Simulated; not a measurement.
GdIn (Pm-3m), the program, DFT, LDA, PAW with the program's default frozen-core files, scalar-relativistic.

Command: `dft run input.yaml --threads 2 --pin off --max-ram 5120MiB --backend cpu --events-out ev --progress --plain --runs-dir out`

```yaml
crystal:
  lattice:
    - [3.83, 0.0, 0.0]
    - [0.0, 3.83, 0.0]
    - [0.0, 0.0, 3.83]
  atoms:
    - { symbol: Gd, position: [0.0, 0.0, 0.0], spin: 7.0, spin_axis: [0.0, 0.0, 1.0] }
    - { symbol: In, position: [0.5, 0.5, 0.5] }
magnetization:
  noncollinear: true
  spin_spiral: { q: [0.3333333333, 0.3333333333, 0.3333333333] }
kpoints:
  mp_grid: { grid: [12, 12, 12] }
scf:
  occupations: { method: fermi_dirac, width: 0.03 }
  max_iter: 60
hamiltonian:
  xc: lda
  pseudopotentials: { kind: paw }
output:
  eigenvalues: false
```

How does this run end?

The program refused the input. Moments along the rotation axis don't turn, so there is no spiral.
```
Error: inconsistent input (magnetization.spin_spiral, crystal.atoms[].spin_axis): no atom starts with a moment across z, which is what a spiral turns (a moment without a spin_axis starts along z); type a spin_axis across z, or at a slant to it for a cone
```

The run behind this (2 atoms in its input) lasted 0.03 s of wall time on 2 threads of Arm Neoverse V2, with a peak memory of 0.052 GiB. The host was shared, so the time is rough. The program was a development build.
